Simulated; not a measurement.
# NbRh: a sublattice moved along a line

Method: DFT r2SCAN, scalar-relativistic, plane waves, PAW. Settings: plane waves to 500 eV, k-mesh 16×16×12 (Γ-centred), Gaussian smearing 0.15 eV. No spin polarisation. Energies are free energies at this smearing, counted from the undisturbed cell; pressure is positive in compression.

Zero of the scan (as given, not relaxed at this level; it stands at 4.0 GPa, and it needn't be the usual structure):

```
Nb Rh
1.0
     2.84200    0.00000    0.00000
     0.00000    2.84200    0.00000
     0.00000    0.00000    3.80900
Nb Rh
1 1
Cartesian
  0.0000 0.0000 0.0000
  1.4210 1.4210 1.9045
```

Every Nb atom is moved by x along the Cartesian unit vector (-0.513, -0.513, -0.688); the cell and all other atoms stay fixed. The cell is metallic on the mesh throughout.

```csv
x (Å),ΔE (meV/cell)
-0.1000,33.9
-0.0500,8.4
0.0000,0.0
0.0125,0.5
0.0250,2.1
0.0375,4.7
0.0625,13.2
0.0750,19.0
0.0875,26.0
```

Question: Predict the force along x on the moved atoms (eV/Å) at each point.

Answer:
```tsv
x (Å)	force along x on the moved atoms (eV/Å)
-0.1000	0.68
-0.0500	0.34
0.0000	0.00
0.0125	-0.08
0.0250	-0.17
0.0375	-0.25
0.0625	-0.42
0.0750	-0.51
0.0875	-0.60
```

Cost: 9 of the runs behind this (r2SCAN single point; inputs of 2 atoms) took 33 s to 2.2 min of wall time each (median 99 s), on one thread of Arm Neoverse V1. Launch command: `dft run input.yaml --threads 1 --pin off --max-ram 2560MiB --backend cpu --events-out ev --progress --plain --runs-dir out`. The hosts were shared, so the times are rough. The program was a development build.
